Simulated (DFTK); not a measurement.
**SiRu in DFTK: the effect of functional**

SiRu:

```xyz
2
Lattice="2.9161 0.0000 0.0000 0.0000 2.9161 0.0000 0.0000 0.0000 2.9161" Properties=species:S:1:pos:R:3 pbc="T T T"
Ru    0.0000    0.0000    0.0000
Si    1.4581    1.4581    1.4581
```

The cell comes from a database or a generator and needn't be the stable form of this composition.

Alike in all runs:

| Quantity | Value |
| --- | --- |
| Program | DFTK 0.8.2 |
| Task | band structure |
| Potentials or basis | SG15 1.2 (PBE) |
| Cutoff | 1225 eV |
| k mesh | 9 × 9 × 9 |
| Occupations | fermi-dirac, width 0.05 eV |
| Spin | no spin polarisation |

```tsv
functional	pressure (GPa)
LDA	-3.0
PBEsol	0.0
r2SCAN	0.1
SCAN	-4.6
TPSS	?
TASK	1.8
```

What does the run with functional TPSS give?

Pressure 3.3 GPa.

Caveats: the potentials were made for another functional, which shifts forces and pressure; the program warned that the kinetic-energy density falls under its von Weizsäcker bound, which can give unphysical results (some runs).

Timing: 6 timed runs behind this (inputs of 2 atoms) took 71 s to 7 min of wall time each (median 2.6 min), on one thread of Intel Xeon 6975P-C (Granite Rapids). For example: LDA band structure, 71 s; TPSS band structure, 7 min. Each time covers all that its run computed. The hosts were shared, so the times are rough.
